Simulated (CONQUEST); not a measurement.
Runs of CONQUEST 1.3 on Ta2C. The structure is trigonal, space group P-3m1 (No. 164). Conventional cell: a = 3.106 Å, b = 3.106 Å, c = 4.946 Å, α = 90.00°, β = 90.00°, γ = 120.00°. Ta (site symmetry 3m) is surrounded by 3 C at 2.18 Å. C (site symmetry -3m) is surrounded by 6 Ta at 2.18 Å. 

```csv
task,level,potentials or basis,cell,k mesh,smearing,optimiser,max steps of the ions,other keys,mesh quality,gap on the mesh (eV),pressure (GPa),largest force (eV/Å)
single point,LDA,"PseudoDojo NC LDA, SZP, multi-site functions of range 10 bohr, grid cutoff 100 Ha",volume scaled by 1.08,7 × 5 × 4,fermi-dirac 0.05 eV,-,-,-,not flagged,none,(a),0.18
density of states,LDA,"PseudoDojo NC LDA, DZP, grid cutoff 80 Ha",as given,7 × 5 × 4,fermi-dirac 0.027 eV,-,-,-,not flagged,none,-,-
single point,SOGGA,"PseudoDojo NC PBEsol, DZP, grid cutoff 120 Ha",edges of the box strained at random at fixed volume,7 × 5 × 4,fermi-dirac 0.027 eV,-,-,-,not flagged,none,-2.1,0.42
relaxation of the atoms,PBEsol,"PseudoDojo NC PBEsol, SZ, grid cutoff 80 Ha",atoms relaxed from: volume scaled by 1.08,5 × 3 × 3,fermi-dirac 0.027 eV,sqnm,30,"several, not listed",coarse,none,-24.5,0.01
```

Alike in all rows: no spin polarisation.

Task: Fill in the values left out.

Result: (a) -24.8.

Caveats: some runs use coarse meshes; the basis of atomic orbitals isn't converged, which shifts pressures, moduli and gaps; the atomic basis is small (some runs); multi-site functions contract the basis, which raises the energy a little and makes forces and stress less exact (some runs); the potentials were made for another functional, which shifts forces and pressure (some runs); the energies along the path lack the entropy term of the smearing (some runs).

A k mesh can miss the band edges, and the runs leave out spin-orbit coupling on Ta.

A gap of «none» marks a metal or a gap under the smearing width.

Runs at the PBE level aren't shown here.

Cost: 4 timed runs behind this took 97 s to 3 min of wall time each, on one thread of AMD EPYC 9R14 (Zen 4) or Intel Xeon 6975P-C (Granite Rapids). Among them: PBEsol relaxation, 1.7 min; SOGGA single point, 2.2 min; LDA single point, 3 min. Launch command of the longest: `Conquest`. This isn't a like-for-like benchmark. The hosts were shared with other jobs.
